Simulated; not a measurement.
**Eu on a La site in LaMgNi4**

Level of theory: PBE, collinear spin, scalar-relativistic; plane waves to 420 eV (PAW set soft_2), k-mesh 3×3×3.

The relaxed host crystal (no gap at this level of theory):

```
La Mg Ni
1.0
     0.00000    3.57265    3.57265
     3.57265    0.00000    3.57265
     3.57265    3.57265    0.00000
La Mg Ni
1 1 4
Direct
  0.00000 0.00000 0.00000
  0.75000 0.75000 0.75000
  0.37674 0.86978 0.37674
  0.37674 0.37674 0.37674
  0.37674 0.37674 0.86978
  0.86978 0.37674 0.37674
```

Supercell of 24 atoms, rows of the matrix [[-1,1,1],[-1,1,-1],[-1,-1,1]] times the cell vectors; Eu on a La site at (0.000, 0.000, 0.000) in fractions of the cell above. Atoms are relaxed at the host's cell. The cell loses 1 of its 4 La, so this is a heavily doped crystal.

Distances from the Eu atom (Å), by shell of the perfect crystal:

```
shell  perfect crystal  relaxed, charge 0
12 Ni             2.97               2.96
 4 Mg             3.09               3.04
```

```csv
charge,moment of the cell (μB),moment on Eu (μB),4f electrons on Eu,gap of the cell on the mesh (eV)
0,4.51,6.51,6.7,0.00
```

Formation energy of the neutral defect: 0.44 eV, taking atoms from and to the elements' standard states (no corrections for gases), so it belongs to those chemical potentials alone.

Caveats: 4f shell without a U, which puts 4f levels too near the Fermi level; open f or d shells may hold a state above the lowest; small supercell, so energies and levels can be off by tenths of an eV; the atoms kept the symmetry of the start, so a distorted state could lie lower.

Wall times, where recorded: PBE single point (24 atoms), 9.7 s; PBE cell relaxation (6 atoms), 14 s; PBE relaxation (24 atoms), 1.8 min. They ran on 8 threads of Arm Neoverse V1. Launch command: `dft run input.yaml --threads 8 --pin off --max-ram 14336MiB --backend cpu --events-out ev --progress --plain --runs-dir out`. Each time covers all that its run computed. The machines were shared, and the program was a development build.
